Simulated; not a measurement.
# Simulated XPS, UPS and emission spectra of BaS, part 2 of 3

Aim: the valence spectrum of BaS from He I to hard X-rays, and which orbitals make each feature.

From the literature, measured:
- Band energy, S L2,3 X-ray emission energy of the feature assigned to Ba 5p-derived bands, absolute emission energy (not referenced to the valence band maximum): 147.1 eV (soft X-ray emission spectroscopy; commercial 99.7% powder pressed on carbon tape, handled without air exposure; Additional feature in core-level emission, assigned to Ba 5p by aligning calculated and experimental energy scales; absolute energy includes S 2p core level, spin-orbit component not stated). “Satellite-Dominated Sulfur L2,3 X-ray Emission of Alkaline Earth Metal Sulfides”, 2023, pmc:9909793.

DFT, r2SCAN, plane-wave PAW, default files, scalar-relativistic (the session's first sound run).

So far, gap on the k-mesh (eV): step 2 (the base run) 2.55.

**3. With spin–orbit coupling**

This step: DFT, r2SCAN, plane-wave PAW, default files, with spin-orbit coupling.

Spin–orbit coupling splits and shifts levels of heavy atoms, so the bands are solved again with spinors.

File input.yaml:

```yaml
crystal:
  lattice:
    - [0.0, 3.19375, 3.19375]
    - [3.19375, 0.0, 3.19375]
    - [3.19375, 3.19375, 0.0]
  atoms:
    - { symbol: Ba, position: [0.0, 0.0, 0.0] }
    - { symbol: S, position: [0.5, 0.5, 0.5] }
kpoints:
  mp_grid: { grid: [8, 8, 8] }
  band_path:
    path:
      - [[0.0, 0.0, 0.0], [0.5, 0.0, 0.5], [0.625, 0.25, 0.625]]
      - [[0.375, 0.375, 0.75], [0.0, 0.0, 0.0], [0.5, 0.5, 0.5], [0.5, 0.25, 0.75], [0.5, 0.0, 0.5]]
    npoints: 15
scf:
  occupations: { method: fermi_dirac, width: 0.02 }
  n_extra_bands: 16
hamiltonian:
  xc: r2scan
  pseudopotentials: { kind: paw_fr }
output:
  forces: true
  stress: true
  dos:
    projected: true
    de: 0.05
    e_range: [-30, 12]
    nscf_kmesh: { grid: [14, 14, 14] }
    method: { smearing: { sigma: 0.08, scheme: gaussian } }
  fatbands: true
magnetization:
  noncollinear: true
  spin_orbit: true
```

The run is started by

```sh
$ dft run input.yaml --threads 2 --pin off --max-ram 4096MiB --backend cpu --events-out ev --progress --plain --runs-dir out
```

Numbers of over 12 decimals in the logs are rounded to 6 here.

The program printed:

```text
[...]
non-collinear run that drives no moment, with spin-orbit: no starting moment large enough to seed its density (crystal.atoms[].spin), no starting occupations that ask for one, no magnetisation constraint and no magnetic field, so the semilocal B_xc is pinned to zero
Crystal: 2 atoms, lattice volume = 65.153 Å³
Basis set: ecut = 500 eV, 1639 PW (Γ), exchange–correlation on 144×144×144 points (64 copies of the dense FFT grid, shifted against one another)
Bands: 32, of which v1, the nominal top of the filled ones, is band 16 counted from 1 (15 counted from 0)
Symmetry: 48 space group operations + 48 with time reversal
[...]
k-points: 29 of 512
Projection manifold: j_resolved (fully-relativistic pseudo-atomic orbitals)
[...]
iter 1 solved again at ethr=2.61e-3 eV; its pass at ethr=3.10e-3 eV (dr2=4.17e-1 eV) is discarded
[...]
SCF iter   7: F=-6861.415808 eV  HF=-6861.415808 eV  |F-HF|=3.42e-9  |Δ(HF+E_count)|=   1.20e-7  Δρ=3.00e-6  dr2=1.09e-8  dr2_τ=1.22e-10  dr2_m=0.00e0 (ungated)  ethr=5.33e-10  |M|=0.00e0 ∫|m|=0.00e0 μB  |m|>n=0.0e0 m-floor=0.0e0 τ_xc=0.0e0  ⟨swp⟩=3.7  Hψ=1789  notcnv=0
SCF 1 converged in 7 iterations: F = -6861.415808 eV  dr2 = 1.09e-8
[...]
NSCF: frozen V_eff on 92 k-points
[...]
SCF converged after 7 iterations
Magnetization: |M| = 0.0000 μB,  M = (+0.0000, +0.0000, +0.0000) μB
Absolute magnetization: 0.0000 μB (∫|m|)
  site 0: m = (+0.0000, +0.0000, +0.0000) μB, |m| = 0.0000 μB  (R = 1.32 Å)
  site 1: m = (+0.0000, +0.0000, +0.0000) μB, |m| = 0.0000 μB  (R = 1.32 Å)
Free energy (F): -6861.415808 eV
[...]
Internal energy: -6861.415808 eV  (E = F + TS)
E sigma→0 (E₀):  -6861.415808 eV
Fermi energy:    6.852241 eV
[...]
--- Stress (GPa, compression-positive) ---
        0.803388       0.000000       0.000000
        0.000000       0.803388       0.000000
        0.000000       0.000000       0.803388
  P = ⅓ Tr σ = 0.8034 GPa (8.034 kbar)
--- Band table (eV; the first three rows and the last of 29) ---
  k-point 0: bands = [... 12 lower, 5.5989, 5.5989, 5.5989, 5.5989, 9.8737, 9.8737, 9.9295, 9.9295, ... 12 higher]
  k-point 1: bands = [... 12 lower, 5.3442, 5.3442, 5.4038, 5.4038, 9.9272, 9.9272, 10.1615, 10.1615, ... 12 higher]
  k-point 2: bands = [... 12 lower, 4.9550, 4.9550, 5.0072, 5.0072, 10.1026, 10.1026, 10.8110, 10.8110, ... 12 higher]
  k-point 28: bands = [... 12 lower, 5.0685, 5.0685, 5.2011, 5.2011, 10.2541, 10.2541, 10.2878, 10.2878, ... 12 higher]
```

Wall time 91 s (2 threads of Intel Xeon Platinum 8488C (Sapphire Rapids), shared host); peak memory 0.8 GiB; 2.7 min of CPU time.

Numbers from this step:

* free energy: -6861.4158 eV
* Fermi energy: 6.852 eV
* pressure: 0.8034 GPa
* gap on the k-mesh: 2.511 eV
* share of occupied states in no projected shell: 0.0166 of the occupied states in the window
* gap on the path: 2.511 eV
* least direct gap on the path: 2.580 eV

The electronic bands at the labelled points (eV, zero at the valence-band maximum; v1 is the highest filled band, c1 the lowest empty one):

| point | v4 | v3 | v2 | v1 | c1 | c2 | c3 | c4 |
| --- | --- | --- | --- | --- | --- | --- | --- | --- |
| Γ | 0.00 | 0.00 | 0.00 | 0.00 | 4.28 | 4.28 | 4.33 | 4.33 |
| 0.53 of the way | -0.25 | -0.25 | -0.12 | -0.12 | 3.13 | 3.13 | 5.46 | 5.46 |
| X | -0.20 | -0.20 | -0.07 | -0.07 | 2.51 | 2.51 | 6.56 | 6.56 |
| 0.47 of the way | -0.37 | -0.37 | -0.23 | -0.23 | 2.80 | 2.80 | 6.87 | 6.87 |
| U | -0.60 | -0.60 | -0.50 | -0.50 | 3.68 | 3.68 | 6.36 | 6.36 |
| jump to K | -0.60 | -0.60 | -0.50 | -0.50 | 3.68 | 3.68 | 6.36 | 6.36 |
| 0.47 of the way | -0.91 | -0.91 | -0.35 | -0.35 | 4.51 | 4.51 | 5.29 | 5.29 |
| Γ | 0.00 | 0.00 | 0.00 | 0.00 | 4.28 | 4.28 | 4.33 | 4.33 |
| 0.53 of the way | -0.69 | -0.69 | -0.64 | -0.64 | 4.56 | 4.56 | 5.33 | 5.33 |
| L | -1.07 | -1.07 | -1.04 | -1.04 | 5.94 | 5.94 | 6.08 | 6.08 |
| 0.53 of the way | -0.81 | -0.81 | -0.72 | -0.72 | 5.03 | 5.03 | 5.22 | 5.22 |
| W | -0.53 | -0.53 | -0.40 | -0.40 | 4.66 | 4.66 | 4.69 | 4.69 |
| 0.53 of the way | -0.50 | -0.50 | -0.26 | -0.26 | 3.07 | 3.07 | 6.71 | 6.71 |
| X | -0.20 | -0.20 | -0.07 | -0.07 | 2.51 | 2.51 | 6.56 | 6.56 |

Of the projections kept (Ba s, Ba p, S s, S p, not projected), the largest for each band there; the rest of the weight can lie on other orbitals:

| point | v4 | v3 | v2 | v1 | c1 | c2 | c3 | c4 |
| --- | --- | --- | --- | --- | --- | --- | --- | --- |
| Γ | S p 0.96 | S p 0.96 | S p 0.96 | S p 0.96 | Ba s 0.71 | Ba s 0.71 | not projected 1.00 | not projected 1.00 |
| X | S p 0.95 | S p 0.95 | S p 0.95 | S p 0.95 | not projected 1.00 | not projected 1.00 | not projected 1.00 | not projected 1.00 |
| U | S p 0.93 | S p 0.93 | S p 0.91 | S p 0.91 | not projected 0.94 | not projected 0.94 | not projected 0.98 | not projected 0.98 |
| K | S p 0.93 | S p 0.93 | S p 0.91 | S p 0.91 | not projected 0.94 | not projected 0.94 | not projected 0.98 | not projected 0.98 |
| Γ | S p 0.96 | S p 0.96 | S p 0.96 | S p 0.96 | Ba s 0.71 | Ba s 0.71 | not projected 1.00 | not projected 1.00 |
| L | S p 0.93 | S p 0.93 | S p 0.93 | S p 0.93 | not projected 1.00 | not projected 1.00 | not projected 0.65 | not projected 0.65 |

Side by side:

```csv
quantity,this run,base run,difference
gap on the path (eV),2.5107,2.5535,-0.0428
least direct gap on the path (eV),2.5802,2.6576,-0.0774
gap on the k-mesh (eV),2.5107,2.5535,-0.0428
```

One result that differs is the least direct gap on the path, 2.58 eV against 2.66 eV.

**4. A hybrid functional**

This step: DFT, PBE0, plane-wave PAW, default files, scalar-relativistic.

Exact exchange corrects much of the semilocal gap error, at a far higher cost.

File input.yaml:

```yaml
crystal:
  lattice:
    - [0.0, 3.19375, 3.19375]
    - [3.19375, 0.0, 3.19375]
    - [3.19375, 3.19375, 0.0]
  atoms:
    - { symbol: Ba, position: [0.0, 0.0, 0.0] }
    - { symbol: S, position: [0.5, 0.5, 0.5] }
kpoints:
  mp_grid: { grid: [6, 6, 6] }
scf:
  occupations: { method: fermi_dirac, width: 0.02 }
  n_extra_bands: 8
hamiltonian:
  xc: pbe0
  pseudopotentials: { kind: paw }
output:
  forces: true
  dos:
    projected: true
    de: 0.05
    e_range: [-30, 12]
    method: { smearing: { sigma: 0.15, scheme: gaussian } }
```

The program printed:

```text
[...]
Crystal: 2 atoms, lattice volume = 65.153 Å³
Basis set: ecut = 420 eV, 1243 PW (Γ), exchange–correlation on 64×64×64 points (8 copies of the dense FFT grid, shifted against one another)
Bands: 16, of which v1, the nominal top of the filled ones, is band 8 counted from 1 (7 counted from 0)
Symmetry: 48 space group operations
[...]
k-points: 16 of 216
[...]
SCF iter   1: F=—  HF=-6855.859512 eV  |F-HF|=—  |Δ(HF+E_count)|=         —  Δρ=1.28e-3  dr2=2.20e-3  ethr=1.77e-3  ⟨swp⟩=12.8  Hψ=1710  notcnv=0
[...]
SCF iter   2: F=-6855.859194 eV  HF=-6855.859393 eV  |F-HF|=1.99e-4  |Δ(HF+E_count)|=   1.19e-4  Δρ=5.23e-4  dr2=2.70e-4  ethr=1.38e-5  ⟨swp⟩=5.8  Hψ=902  notcnv=0  defer=18
SCF 1 stopped early in 2 iterations: F = -6855.859194 eV  dr2 = 2.70e-4
[...]
Frozen-core exchange: fock
SCF iter   1: F=—  HF=-6860.630713 eV  |F-HF|=—  |Δ(HF+E_count)|=         —  Δρ=3.05e-3  dr2=1.30e-2  ethr=1.69e-5  ⟨swp⟩=11.3  Hψ=1486  notcnv=0
[...]
SCF iter   6: F=-6860.630087 eV  HF=-6860.630087 eV  |F-HF|=6.30e-8  |Δ(HF+E_count)|=   3.72e-6  Δρ=1.63e-5  dr2=4.45e-7  ethr=6.29e-10  ⟨swp⟩=5.8  Hψ=1435  notcnv=0  defer=3
eigensolver tolerance schedule calibrated: the retry pair's looser diagonalisation under-reported the residual by θ = 0.27 (0.13/decade); ethr = c·dr2/N_el runs at the constant in force after the calibration composes with the one it found (an armed cap, an earlier calibration), c = 6.2e-2
SCF 2 stopped early in 6 iterations: F = -6860.630087 eV  dr2 = 4.45e-7
hybrid outer 1: dexx = +5.064e-3 eV, tail = 6.76e-6 eV
Frozen-core exchange: fock
SCF iter   1: F=—  HF=-6860.630098 eV  |F-HF|=—  |Δ(HF+E_count)|=         —  Δρ=1.58e-5  dr2=7.90e-8  ethr=2.11e-7  ⟨swp⟩=8.6  Hψ=880  notcnv=0
[...]
SCF iter   2: F=-6860.630098 eV  HF=-6860.630098 eV  |F-HF|=7.49e-9  |Δ(HF+E_count)|=   4.03e-8  Δρ=8.15e-6  dr2=2.48e-8  ethr=2.66e-10  ⟨swp⟩=3.8  Hψ=531  notcnv=0  defer=1
SCF 3 converged in 2 iterations: F = -6860.630098 eV  dr2 = 2.48e-8
  Residual-converged pass: ⟨swp⟩=3.1  Hψ=501  notcnv=0  max |occ|·‖R‖ = 6.5e-6 eV (tolerance 6.7e-6 eV)  dr2=2.52e-8  dr2_onsite=3.42e-10  max |Δocc| = 0.0e0
hybrid outer 2: dexx = +9.809e-8 eV, tail = 5.58e-8 eV, Δε = 6.71e-4 eV (about 7.11e-5 eV left of the loop's levels)
hybrid SCF converged: 2 outer / 8 inner (+2 warm-up), last move |dexx| = 9.81e-8 eV, tail = 5.58e-8 eV
Stability not checked: this state was not tested for a lower state beside it, because the functional holds exact exchange (a hybrid, or Hartree-Fock), whose exchange loop this test does not read (fock_operator; see scf.lower_state_search)
Free energy (F): -6860.630098 eV
Frozen-core exchange: fock
[...]
Internal energy: -6860.630098 eV  (E = F + TS)
E sigma→0 (E₀):  -6860.630098 eV
Fermi energy:    6.679518 eV
[...]
--- Band table (eV; the first three rows and the last of 16) ---
  k-point 0: bands = [... 4 lower, -6.6550, 4.7778, 4.7778, 4.7778, 10.1125, 10.5081, 10.5081, 10.5081, ... 4 higher]
  k-point 1: bands = [... 4 lower, -5.9564, 4.1154, 4.4371, 4.4371, 10.4786, 10.9275, 10.9275, 11.1275, ... 4 higher]
  k-point 2: bands = [... 4 lower, -5.3207, 3.1293, 3.8864, 3.8864, 10.9847, 12.0650, 12.0650, 12.6791, ... 4 higher]
  k-point 15: bands = [... 4 lower, -5.9299, 3.8362, 4.2283, 4.4006, 9.7021, 12.1558, 12.9636, 13.7630, ... 4 higher]
```

Wall time 20 s (2 threads); peak memory 2 GiB; 34 s of CPU time.

Numbers from this step:

| Property | Result |
| --- | --- |
| free energy | -6860.6301 eV |
| Fermi energy | 6.680 eV |
| gap on the k-mesh | 3.803 eV |
| share of occupied states in no projected shell | 0.0157 of the occupied states in the window |

Side by side:

```
              quantity  this run  base run  difference
gap on the k-mesh (eV)    3.8031    2.5535        1.25
```

The two runs differ clearly in the gap on the k-mesh: 3.80 eV against 2.55 eV.

**5. With RPBE**

This step: DFT, RPBE, plane-wave PAW, default files, scalar-relativistic.

The run is repeated with RPBE on the same cell, to see how much the levels hang on the functional.

input.yaml, the sections that differ from step 4:

```yaml
kpoints:
  mp_grid: { grid: [8, 8, 8] }
  band_path:
    path:
      - [[0.0, 0.0, 0.0], [0.5, 0.0, 0.5], [0.625, 0.25, 0.625]]
      - [[0.375, 0.375, 0.75], [0.0, 0.0, 0.0], [0.5, 0.5, 0.5], [0.5, 0.25, 0.75], [0.5, 0.0, 0.5]]
    npoints: 15
hamiltonian:
  xc: rpbe
  pseudopotentials: { kind: paw }
output:
  forces: true
  stress: true
  dos:
    projected: true
    de: 0.05
    e_range: [-30, 12]
    nscf_kmesh: { grid: [14, 14, 14] }
  fatbands: true
# crystal, scf: as in step 4
```

The program printed:

```text
[...]
Crystal: 2 atoms, lattice volume = 65.153 Å³
Basis set: ecut = 420 eV, 1243 PW (Γ), exchange–correlation on 64×64×64 points (8 copies of the dense FFT grid, shifted against one another)
Bands: 16, of which v1, the nominal top of the filled ones, is band 8 counted from 1 (7 counted from 0)
Symmetry: 48 space group operations
[...]
k-points: 29 of 512
[...]
SCF iter   1: F=—  HF=-6868.941008 eV  |F-HF|=—  |Δ(HF+E_count)|=         —  Δρ=1.75e-3  dr2=1.96e-3  ethr=1.77e-3  ⟨swp⟩=9.9  Hψ=3761  notcnv=0  defer=4
[...]
SCF iter   6: F=-6868.941644 eV  HF=-6868.941644 eV  |F-HF|=1.59e-9  |Δ(HF+E_count)|=   2.56e-7  Δρ=7.86e-7  dr2=3.04e-10  ethr=4.32e-10  ⟨swp⟩=8.1  Hψ=3074  notcnv=0
SCF 1 converged in 6 iterations: F = -6868.941644 eV  dr2 = 3.04e-10
[...]
SCF converged after 6 iterations
Free energy (F): -6868.941644 eV
[...]
Internal energy: -6868.941644 eV  (E = F + TS)
E sigma→0 (E₀):  -6868.941644 eV
Fermi energy:    7.084726 eV
[...]
--- Stress (GPa, compression-positive) ---
        2.421036       0.000000       0.000000
       -0.000000       2.421036       0.000000
        0.000000      -0.000000       2.421036
  P = ⅓ Tr σ = 2.4210 GPa (24.210 kbar)
--- Band table (eV; the first three rows and the last of 29) ---
  k-point 0: bands = [... 4 lower, -4.3671, 5.9056, 5.9056, 5.9056, 9.8288, 9.9735, 9.9735, 9.9735, ... 4 higher]
  k-point 1: bands = [... 4 lower, -4.0559, 5.5381, 5.7167, 5.7167, 9.9674, 10.1913, 10.1913, 10.3924, ... 4 higher]
  k-point 2: bands = [... 4 lower, -3.5995, 4.8529, 5.3356, 5.3356, 10.1642, 10.8052, 10.8052, 11.5664, ... 4 higher]
  k-point 28: bands = [... 4 lower, -3.7465, 4.8670, 5.5006, 5.5006, 10.3245, 10.3245, 12.3212, 12.8887, ... 4 higher]
```

It took 3.1 s on 2 threads; peak memory 0.4 GiB; 5.8 s of CPU time.

This step gave:

```yaml
free_energy: -6868.9416 eV
fermi_energy: 7.085 eV
pressure: 2.421 GPa
gap_on_the_k_mesh: 2.355 eV
share_of_occupied_states_in_no_projected_shell: 0.0172 of the occupied states in the window
gap_on_the_path: 2.355 eV
least_direct_gap_on_the_path: 2.457 eV
```

The electronic bands at the labelled points (eV, zero at the valence-band maximum; v1 is the highest filled band, c1 the lowest empty one):

```
          point      v4     v3     v2     v1    c1    c2    c3    c4
              Γ  -10.27   0.00   0.00   0.00  3.92  4.07  4.07  4.07
0.53 of the way   -9.69  -1.19  -0.14  -0.14  2.94  5.05  5.46  6.03
              X  -10.19  -0.43  -0.10  -0.10  2.35  6.04  6.23  7.64
0.47 of the way  -10.03  -0.44  -0.32  -0.23  2.63  6.34  6.48  6.98
              U   -9.69  -0.86  -0.55  -0.45  3.48  6.04  6.72  6.81
      jump to K   -9.69  -0.86  -0.55  -0.45  3.48  6.04  6.72  6.81
0.47 of the way   -9.38  -1.36  -0.86  -0.30  4.27  4.96  5.28  6.20
              Γ  -10.27   0.00   0.00   0.00  3.92  4.07  4.07  4.07
0.53 of the way   -9.45  -1.14  -0.62  -0.62  4.31  5.01  5.01  5.82
              L   -9.05  -1.80  -1.00  -1.00  5.73  5.75  6.48  6.48
0.53 of the way   -9.38  -1.32  -0.75  -0.67  4.77  4.93  6.83  6.95
              W   -9.65  -1.04  -0.41  -0.41  4.42  4.42  6.42  6.98
0.53 of the way   -9.92  -0.56  -0.44  -0.23  2.89  6.23  6.35  6.93
              X  -10.19  -0.43  -0.10  -0.10  2.35  6.04  6.23  7.64
```

Of the projections kept (Ba s, Ba p, S s, S p, not projected), the largest for each band there; the rest of the weight can lie on other orbitals:

| point | v4 | v3 | v2 | v1 | c1 | c2 | c3 | c4 |
| --- | --- | --- | --- | --- | --- | --- | --- | --- |
| Γ | S s 0.71 | S p 0.97 | S p 0.97 | S p 0.97 | Ba s 0.71 | not projected 1.00 | not projected 1.00 | not projected 1.00 |
| X | S s 0.93 | S p 0.92 | S p 0.95 | S p 0.95 | not projected 1.00 | not projected 1.00 | Ba s 0.51 | not projected 1.00 |
| U | S s 0.77 | S p 0.85 | S p 0.93 | S p 0.91 | not projected 0.94 | not projected 0.98 | not projected 0.98 | not projected 1.00 |
| K | S s 0.77 | S p 0.85 | S p 0.93 | S p 0.91 | not projected 0.94 | not projected 0.98 | not projected 0.98 | not projected 1.00 |
| Γ | S s 0.71 | S p 0.97 | S p 0.97 | S p 0.97 | Ba s 0.71 | not projected 1.00 | not projected 1.00 | not projected 1.00 |
| L | S s 0.70 | S p 0.71 | S p 0.93 | S p 0.93 | not projected 1.00 | not projected 0.65 | not projected 0.98 | not projected 0.98 |

The electronic bands as a text plot (rows in eV, shown from -8.0 to 4.9 only):

```
    4.7 |  ++++             ++++ ++++     +++++       ++++++
    4.1 |++++             ++    +++++++++++++              +
    3.6 |  +++           +                                  +
    3.0 |     +++       +                                    +
    2.5 |        +++++++                                      +++
    2.0 |
    1.4 |
    0.9 |
    0.4 |
   -0.2 |***********************************             ********
   -0.7 |  ***    ***   ************      ***************   ***
   -1.3 |     ****        ********           **   *  *******
   -1.8 |                                      ******
   -2.3 |
   -2.9 |
   -3.4 |
   -4.0 |
   -4.5 |
   -5.0 |
   -5.6 |
   -6.1 |
   -6.7 |
   -7.2 |
   -7.7 |
         Γ           X  U|K            Γ         L        W     X
```

Side by side:

```
                         quantity  this run  base run  difference
             gap on the path (eV)    2.3548    2.5535      -0.199
least direct gap on the path (eV)    2.4568    2.6576      -0.201
           gap on the k-mesh (eV)    2.3548    2.5535      -0.199
```

The two runs differ clearly in the gap on the k-mesh: 2.35 eV against 2.55 eV.

At this level the gap is 2.35 eV on the path.

[end of part 2 of 3]

[Logs are printed without paths, hosts, clocks, repeated set-up lines and the standing remarks that a program may print on its own settings, such as how far it seeks lower states.]

[Hosts, paths, dates, database ids (printed as entryN), source tags and the programs' standing remarks are cut or masked in the printed files.]

[Maps of the electrostatic potential energy from the program leave out the sawtooth potential of an applied field or a dipole correction, so their vacuum need not be flat; work functions include it.]

[Peak lists hold at most the 14 tallest peaks of each spectrum; further lines can be left out.]
